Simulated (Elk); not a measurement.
# MgTe (F-43m) in Elk: tuning threads

Aim: find the choice of threads that runs MgTe fastest, at PBE. This setting moves, with any that are tied to it; all else stays.

All numbers are computed with Elk 11.2.3 (patched build); they aren't measurements. Logs are shortened: lines on timing, memory, paths and dates and some standing lists are left out, and cuts for length are marked.

**1. Starting point**

The structure is cubic, space group F-43m (No. 216). Conventional cell: a = 6.464 Å, b = 6.464 Å, c = 6.464 Å, α = 90.00°, β = 90.00°, γ = 90.00°. Te (site symmetry -43m) is surrounded by 4 Mg at 2.80 Å. Mg (site symmetry -43m) is surrounded by 4 Te at 2.80 Å.

The cell comes from a database or a generator and needn't be the stable form of this composition.

**2. With threads 56**

File elk.in:

```
tasks
  0

xctype
  20

rgkmax
  8.0

gmaxvr
  14.0

lmaxapw
  9

lmaxo
  8

nrmtscf
  1.5

nempty
  8

epspot
  1e-06

epsengy
  1e-05

maxscl
  120

stype
  3

swidth
  0.001837466

tforce
  .true.

sppath
  './'

avec
  0.00000000000 6.10759261228 6.10759261228
  6.10759261228 0.00000000000 6.10759261228
  6.10759261228 6.10759261228 0.00000000000

atoms
  2
  'Te.in'
  1
  0.2500000000 0.2500000000 0.2500000000   0.000 0.000 0.000
  'Mg.in'
  1
  0.0000000000 0.0000000000 0.0000000000   0.000 0.000 0.000

ngridk
  7 7 7
```

File Te.in:

```
 'Te'                                       : spsymb
 'tellurium'                                : spname
  -52.0000                                  : spzn
   232600.5708                              : spmass
  0.277350E-06    2.6000    40.9670    600    : rminsp, rmt, rmaxsp, nrmt
  17                                        : nstsp
   1   0   1   2.00000  T                   : nsp, lsp, ksp, occsp, spcore
   2   0   1   2.00000  T
   2   1   1   2.00000  T
   2   1   2   4.00000  T
   3   0   1   2.00000  T
   3   1   1   2.00000  T
   3   1   2   4.00000  T
   3   2   2   4.00000  T
   3   2   3   6.00000  T
   4   0   1   2.00000  T
   4   1   1   2.00000  T
   4   1   2   4.00000  T
   4   2   2   4.00000  F
   4   2   3   6.00000  F
   5   0   1   2.00000  F
   5   1   1   2.00000  F
   5   1   2   2.00000  F
   1                                        : apword
    0.1500   0  F                           : apwe0, apwdm, apwve
   0                                        : nlx
   5                                        : nlorb
   0   2                                    : lorbl, lorbord
    0.1500   0  F                           : lorbe0, lorbdm, lorbve
    0.1500   1  F
   1   2                                    : lorbl, lorbord
    0.1500   0  F                           : lorbe0, lorbdm, lorbve
    0.1500   1  F
   2   2                                    : lorbl, lorbord
    0.1500   0  F                           : lorbe0, lorbdm, lorbve
    0.1500   1  F
   2   2                                    : lorbl, lorbord
    0.1500   0  F                           : lorbe0, lorbdm, lorbve
   -1.5022   0  T
   0   2                                    : lorbl, lorbord
    0.1500   0  F                           : lorbe0, lorbdm, lorbve
   -0.5594   0  T
```

File Mg.in:

```
 'Mg'                                       : spsymb
 'magnesium'                                : spname
  -12.0000                                  : spzn
   44305.30466                              : spmass
  0.577350E-06    2.2000    43.7580    400    : rminsp, rmt, rmaxsp, nrmt
   5                                        : nstsp
   1   0   1   2.00000  T                   : nsp, lsp, ksp, occsp, spcore
   2   0   1   2.00000  F
   2   1   1   2.00000  F
   2   1   2   4.00000  F
   3   0   1   2.00000  F
   1                                        : apword
    0.1500   0  F                           : apwe0, apwdm, apwve
   0                                        : nlx
  5    : nlorb
   0   2                                    : lorbl, lorbord
    0.1500   0  F                           : lorbe0, lorbdm, lorbve
    0.1500   1  F
   1   2                                    : lorbl, lorbord
    0.1500   0  F                           : lorbe0, lorbdm, lorbve
    0.1500   1  F
   0   2                                    : lorbl, lorbord
    0.1500   0  F                           : lorbe0, lorbdm, lorbve
   -2.9139   0  T
   1   2                                    : lorbl, lorbord
    0.1500   0  F                           : lorbe0, lorbdm, lorbve
   -1.7134   0  T
   2   2
    0.3000   0  F
    0.3000   1  F
```

Potentials or basis: APW+lo.

Command:

```sh
OMP_NUM_THREADS=56 elk
```

INFO.OUT:

```text
┌─────────────────────────┐
│ Elk code version 11.2.3 │
└─────────────────────────┘

All units are atomic (Hartree, Bohr, etc.)

┌─────────────────────────────────────────────────┐
│ Ground-state run starting from atomic densities │
└─────────────────────────────────────────────────┘

Lattice vectors :
   0.000000000       6.107592612       6.107592612
   6.107592612       0.000000000       6.107592612
   6.107592612       6.107592612       0.000000000

Reciprocal lattice vectors :
 -0.5143749515      0.5143749515      0.5143749515
  0.5143749515     -0.5143749515      0.5143749515
  0.5143749515      0.5143749515     -0.5143749515

Unit cell volume      :    455.6592374
Brillouin zone volume :   0.5443765715

Muffin-tin inner radius fraction :   0.1000000000E-01

Nuclei treated as point charges

Species : 1 (Te)
 parameters loaded from : Te.in
 name : tellurium
 nuclear charge    :   -52.00000000
 electronic charge :    52.00000000
 atomic mass :    232600.5708
 muffin-tin radius :    2.600000000
 number of radial points in muffin-tin :    897
 inner part over the whole radius :   0.9944717976E-02
 number on inner part of muffin-tin    :    646
 approximate nuclear radius :   0.8944870508E-04
 number of mesh points to nuclear radius :    338
 atomic positions (lattice), magnetic fields (Cartesian) :
  1 :   0.00000000  0.00000000  0.00000000    0.00000000  0.00000000  0.00000000

Species : 2 (Mg)
 parameters loaded from : Mg.in
 name : magnesium
 nuclear charge    :   -12.00000000
 electronic charge :    12.00000000
 atomic mass :    44305.30466
 muffin-tin radius :    2.200000000
 number of radial points in muffin-tin :    597
 inner part over the whole radius :   0.9846567034E-02
 number on inner part of muffin-tin    :    420
 approximate nuclear radius :   0.5710277704E-04
 number of mesh points to nuclear radius :    193
 atomic positions (lattice), magnetic fields (Cartesian) :
  1 :   0.75000000  0.75000000  0.75000000    0.00000000  0.00000000  0.00000000

Total number of atoms per unit cell :    2
Total muffin-tin volume :    118.2244147
 ratio of muffin-tin to unit cell volume :   0.2594579568

Spin treatment :
 spin-unpolarised

Number of Bravais lattice symmetries :   48
Number of crystal symmetries         :   24
Crystal has no inversion symmetry
Complex Hermitian eigensolver will be used

k-point grid :      7     7     7
k-point offset :    0.000000000       0.000000000       0.000000000
k-point set is reduced with full crystal symmetry group
Total number of k-points :       30

Muffin-tin radius times maximum |G+k| :    8.000000000
 using average radius
[... 78 lines left out ...]
Charges :
 core                        :    38.00000000
 valence                     :    26.00000000
 interstitial                :    3.388800523
 muffin-tins (core leakage)
  species : 1 (Te)
   atom 1                    :    50.19043665     (  0.4051858371E-03)
  species : 2 (Mg)
   atom 1                    :    10.42076283     ( -0.3406489122E-06)
 total in muffin-tins        :    60.61119948
 total calculated charge     :    63.99961645
 total charge                :    64.00000000
 error                       :   0.3835532710E-03

┌─────────────────┐
│ Loop number : 2 │
└─────────────────┘

Energies :
 Fermi                       :     0.16770601046046E-01
 sum of occupied eigenvalues :     -4244.5597364175
 electron kinetic            :      7386.5897570478
 core electron kinetic       :      7153.8905054378
 Coulomb                     :     -14193.925073280
 Coulomb potential           :     -11375.492638550
 nuclear-nuclear             :     -575.45190758075
 electron-nuclear            :     -15869.214414002
 Madelung                    :     -8506.1787540051
 xc potential                :     -255.65685491553
 exchange                    :     -189.44101264025
 correlation                 :     -3.2493578144760
 electron entropic           :    -0.40717744414534E-11
 total energy                :     -7000.0256866869
[... 9 lines left out ...]
Charges :
 core                        :    38.00000000
 valence                     :    26.00000000
 interstitial                :    3.389818500
 muffin-tins (core leakage)
  species : 1 (Te)
   atom 1                    :    50.18893758     (  0.4052363090E-03)
  species : 2 (Mg)
   atom 1                    :    10.42124392     ( -0.3406489069E-06)
 total in muffin-tins        :    60.61018150
 total calculated charge     :    63.99961635
 total charge                :    64.00000000
 error                       :   0.3836489444E-03

RMS change in Kohn-Sham potential (target) :   0.4655383426     (  0.1000000000E-05)
Absolute change in total energy (target)   :    2.357961465     (  0.1000000000E-04)

[... 13 loops left out; their totals and residuals stand in TOTENERGY.OUT and RMSDVS.OUT ...]

┌──────────────────┐
│ Loop number : 16 │
└──────────────────┘

Energies :
 Fermi                       :     0.10937003395461
 sum of occupied eigenvalues :     -4238.5423505530
 electron kinetic            :      7388.4815680168
 core electron kinetic       :      7155.0740766780
 Coulomb                     :     -14193.137400561
 Coulomb potential           :     -11375.803011355
 nuclear-nuclear             :     -575.45190758075
 electron-nuclear            :     -15867.167827513
 Madelung                    :     -8505.2358948839
 xc potential                :     -251.22090721520
 exchange                    :     -189.40276108525
 correlation                 :     -3.2494170170683
 electron entropic           :    -0.40596247900695E-11
 total energy                :     -6997.3080106468
[... 9 lines left out ...]
Charges :
 core                        :    38.00000000
 valence                     :    26.00000000
 interstitial                :    3.444907948
 muffin-tins (core leakage)
  species : 1 (Te)
   atom 1                    :    50.10166846     (  0.4036446882E-03)
  species : 2 (Mg)
   atom 1                    :    10.45342359     ( -0.3406489091E-06)
 total in muffin-tins        :    60.55509205
 total calculated charge     :    63.99961302
 total charge                :    64.00000000
 error                       :   0.3869832482E-03

RMS change in Kohn-Sham potential (target) :   0.7876575257E-08 (  0.1000000000E-05)
Absolute change in total energy (target)   :   0.2619133738E-05 (  0.1000000000E-04)

Convergence targets achieved

┌──────────────────┐
│ Loop number : 17 │
└──────────────────┘

Energies :
 Fermi                       :     0.10937003754975
 sum of occupied eigenvalues :     -4238.5423504564
 electron kinetic            :      7388.4815681554
 core electron kinetic       :      7155.0740766560
 Coulomb                     :     -14193.137400599
 Coulomb potential           :     -11375.803011305
 nuclear-nuclear             :     -575.45190758075
 electron-nuclear            :     -15867.167827625
 Madelung                    :     -8505.2358949468
 xc potential                :     -251.22090730729
 exchange                    :     -189.40276108673
 correlation                 :     -3.2494170174080
 electron entropic           :    -0.40596250448348E-11
 total energy                :     -6997.3080105479
[... 9 lines left out ...]
Charges :
 core                        :    38.00000000
 valence                     :    26.00000000
 interstitial                :    3.444907954
 muffin-tins (core leakage)
  species : 1 (Te)
   atom 1                    :    50.10166845     (  0.4036446896E-03)
  species : 2 (Mg)
   atom 1                    :    10.45342359     ( -0.3406489091E-06)
 total in muffin-tins        :    60.55509205
 total calculated charge     :    63.99961302
 total charge                :    64.00000000
 error                       :   0.3869832492E-03

┌──────────────────────────────┐
│ Self-consistent loop stopped │
└──────────────────────────────┘

Warning : core states of species 1 leak from the muffin-tin :   0.4036446896E-03

Wrote STATE.OUT

Warning : forces can be off the total's slope at a low rgkmax or by a GGA

Forces :
 species :    1 (Te)
  atom :    1
   Hellmann-Feynman          :    -0.00000000    0.00000000    0.00000000
   IBS                       :     0.00000000   -0.00000000   -0.00000000
   total force               :     0.00000000    0.00000000   -0.00000000
   total magnitude           :     0.00000000
 species :    2 (Mg)
  atom :    1
   Hellmann-Feynman          :     0.00000000    0.00000000    0.00000000
   IBS                       :    -0.00000000   -0.00000000   -0.00000000
   total force               :    -0.00000000   -0.00000000    0.00000000
   total magnitude           :     0.00000000
```

Wall time 7.3 s (56 threads of Arm Neoverse N1, host not shared); peak memory 0.56 GiB.

Results:

```
Free energy            : -190406.4510 eV
Band gap on the k mesh : 2.42 eV, direct
```

**3. With threads 32**

elk.in is that of step 2.

Te.in is that of step 2.

Mg.in is that of step 2.

Potentials or basis: APW+lo.

Command:

```sh
OMP_NUM_THREADS=32 elk
```

It took 7.2 s on 32 threads of Arm Neoverse N1, host not shared; peak memory 0.56 GiB.

Results (log left out):

```yaml
Free_energy: -190406.4510 eV
Band_gap_on_the_k_mesh: 2.42 eV, direct
```

**4. With threads 16**

elk.in is that of step 3.

Te.in is that of step 3.

Mg.in is that of step 3.

Command:

```sh
OMP_NUM_THREADS=16 elk
```

Run time: 8.6 s. Hardware: 16 threads of Arm Neoverse N1, host not shared; peak memory 0.27 GiB.

Results (log left out):

```yaml
Free_energy: -190406.4510 eV
Band_gap_on_the_k_mesh: 2.42 eV, direct
```

**5. With threads 8**

elk.in is that of step 4.

Te.in is that of step 4.

Mg.in is that of step 4.

Command:

```sh
OMP_NUM_THREADS=8 elk
```

Run time: 12 s. Hardware: 8 threads of Arm Neoverse N1, host not shared; peak memory 0.18 GiB.

Results (log left out):

* Free energy: -190406.4510 eV
* Band gap on the k mesh: 2.42 eV, direct

**6. With threads 4**

elk.in is that of step 5.

Te.in is that of step 5.

Mg.in is that of step 5.

Potentials or basis: APW+lo.

Command:

```sh
OMP_NUM_THREADS=4 elk
```

Run time: 21 s. Hardware: 4 threads of Arm Neoverse N1, host not shared; peak memory 0.14 GiB.

It converged, with:

```
Free energy            : -190406.4510 eV
Band gap on the k mesh : 2.42 eV, direct
```

**7. With threads 2**

elk.in is that of step 6.

Te.in is that of step 6.

Mg.in is that of step 6.

Command:

```sh
OMP_NUM_THREADS=2 elk
```

Run time: 36 s. Hardware: 2 threads of Arm Neoverse N1, host not shared; peak memory 0.11 GiB.

Results (log left out):

| Property | Result |
| --- | --- |
| Free energy | -190406.4510 eV |
| Band gap on the k mesh | 2.42 eV, direct |

**8. With threads 1**

elk.in is that of step 7.

Te.in is that of step 7.

Mg.in is that of step 7.

Command:

```sh
OMP_NUM_THREADS=1 elk
```

Run time: 68 s. Hardware: 1 thread of Arm Neoverse N1, host not shared; peak memory 0.1 GiB.

Results (log left out):

```yaml
Free_energy: -190406.4510 eV
Band_gap_on_the_k_mesh: 2.42 eV, direct
```

**9. Summary**

```
threads  energy less the last converged row (meV/atom)  SCF cycles  wall time (s)  peak memory (GiB)
     56                                           0.00          17            7.3               0.56
     32                                           0.00          17            7.2               0.56
     16                                           0.00          17            8.6               0.27
      8                                           0.00          17             12               0.18
      4                                           0.00          17             21               0.14
      2                                           0.00          17             36               0.11
      1                                           0.00          17             68                0.1
```

Fastest here: 32 (7.2 s), level within noise with 56, 16; slowest of those that converged: 1 (68 s). These are single runs, one after another on one machine, so differences under about a fifth mean little.

Caveats: spin-orbit coupling is left out, which moves the levels of the heavy elements; some core charge leaks from the spheres.
